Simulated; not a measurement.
Carriers in SrTiO₃ (Pm-3m)

```yaml
crystal:
  lattice:
    - [3.90685, 0.00000, 0.00000]
    - [0.00000, 3.90685, 0.00000]
    - [0.00000, 0.00000, 3.90685]
  atoms:
    - { symbol: Sr, position: [0.50000, 0.50000, 0.50000] }
    - { symbol: Ti, position: [0.00000, 0.00000, 0.00000] }
    - { symbol: O, position: [0.50000, 0.00000, 0.00000] }
    - { symbol: O, position: [0.00000, 0.50000, 0.00000] }
    - { symbol: O, position: [0.00000, 0.00000, 0.50000] }
```

Computed, not measured; unless marked otherwise by r²SCAN, all-electron LAPW, scalar-relativistic. k mesh 6×6×6, fixed occupations, basis error target 1 meV/atom. The cell was relaxed by PAW under this functional.

Extrema are searched on a 8×8×8 mesh and refined by Newton steps; masses come from band slopes 0.005 Å⁻¹ away, 1/m* = (1/ħ²) d²E/dk², negative for holes (the finite step makes the lightest masses up to about 3 % heavy). k is in units of the reciprocal vectors.

(1) Where are the band edges, and is the gap direct?

(2) Several bands lie at or near the electron edge, or its surface isn't an ellipsoid. What are the masses by direction?

(3) Several bands lie at or near the hole edge, or its surface isn't an ellipsoid. What are the masses by direction?

(4) Along the Cartesian direction 001 the conduction slope is 0.005659 eV·Å one step out. What is it four steps out, and what does that say?

(5) What electronic dielectric constant and refractive index follow from the same bands (independent particles)?

(6) What gap does PAW give in the same cell?

Results:

(1) The valence maximum lies at R (-0.500, -0.500, -0.500) and the conduction minimum at Gamma (0.000, 0.000, 0.000), so the generalised Kohn-Sham gap of 2.254 eV is indirect; the least direct gap on the mesh is 2.625 eV. A further valence extremum at Gamma (0.000, 0.000, 0.000) lies 0.371 eV from the edge (1 equivalent point).

(2) 

```json
{"direction": "100", "branch from the edge": "1", "its level at the point (eV from the edge)": "0.000", "m*/mₑ": "6.73"}
{"direction": "100", "branch from the edge": "2", "its level at the point (eV from the edge)": "0.000", "m*/mₑ": "0.411"}
{"direction": "100", "branch from the edge": "3", "its level at the point (eV from the edge)": "0.000", "m*/mₑ": "0.411"}
{"direction": "110", "branch from the edge": "1", "its level at the point (eV from the edge)": "0.000", "m*/mₑ": "0.907"}
{"direction": "110", "branch from the edge": "2", "its level at the point (eV from the edge)": "0.000", "m*/mₑ": "0.675"}
{"direction": "110", "branch from the edge": "3", "its level at the point (eV from the edge)": "0.000", "m*/mₑ": "0.411"}
{"direction": "111", "branch from the edge": "1", "its level at the point (eV from the edge)": "0.000", "m*/mₑ": "0.704"}
{"direction": "111", "branch from the edge": "2", "its level at the point (eV from the edge)": "0.000", "m*/mₑ": "0.556"}
{"direction": "111", "branch from the edge": "3", "its level at the point (eV from the edge)": "0.000", "m*/mₑ": "0.556"}
{"direction": "11-2", "branch from the edge": "1", "its level at the point (eV from the edge)": "0.000", "m*/mₑ": "1.13"}
{"direction": "11-2", "branch from the edge": "2", "its level at the point (eV from the edge)": "0.000", "m*/mₑ": "0.495"}
{"direction": "11-2", "branch from the edge": "3", "its level at the point (eV from the edge)": "0.000", "m*/mₑ": "0.472"}
```

(3) 

| direction | branch from the edge | its level at the point (eV from the edge) | m*/mₑ |
| --- | --- | --- | --- |
| 100 | 1 | 0.000 | -11.6 |
| 100 | 2 | 0.000 | -0.797 |
| 100 | 3 | 0.000 | -0.797 |
| 010 | 1 | 0.000 | -11.6 |
| 010 | 2 | 0.000 | -0.797 |
| 010 | 3 | 0.000 | -0.797 |
| 001 | 1 | 0.000 | -11.6 |
| 001 | 2 | 0.000 | -0.797 |
| 001 | 3 | 0.000 | -0.797 |
| 110 | 1 | 0.000 | -2.74 |
| 110 | 2 | 0.000 | -1.02 |
| 110 | 3 | 0.000 | -0.797 |
| 111 | 1 | 0.000 | -2.19 |
| 111 | 2 | 0.000 | -0.935 |
| 111 | 3 | 0.000 | -0.935 |
| 11-2 | 1 | 0.000 | -2.93 |
| 11-2 | 2 | 0.000 | -0.915 |
| 11-2 | 3 | 0.000 | -0.861 |

(4) 0.02262 eV·Å, 3.997 times the first; a parabola would give 4, so the band is nearly parabolic here.

(5) ε∞ = (5.59, 5.59, 5.59), so n ≈ √ε∞ = 2.36 (mean over directions) well under the gap and the normal reflectivity is ((n − 1)/(n + 1))² = 0.164. Local fields, left out here, lower ε∞ by several per cent.

(6) 2.261 eV, 7 meV from the LAPW value.

Known limits: no spin-orbit coupling on heavy atoms; semilocal gaps are low, and what follows the gap (onsets, screening, light masses) shifts with it; without spin-orbit coupling, bands that meet at the valence top are not the light and heavy holes of experiment; cubic perovskites of this kind tilt or polarise below some temperature, which these cells can't show; the frozen-core PAW files of the compared runs were fitted under PBE, their cores solved anew for this functional.

Timing: 3 timed runs behind this (inputs of 5 atoms) took 11 s to 1.9 min of wall time each, on 2 threads of Arm Neoverse N1. Among them: r2SCAN band structure, 1.9 min. Launch command: `dft run input.yaml --threads 2 --pin off --max-ram 6144MiB --backend cpu --events-out ev --progress --plain --runs-dir out`. The hosts were shared, so the times are rough. The program was a development build.
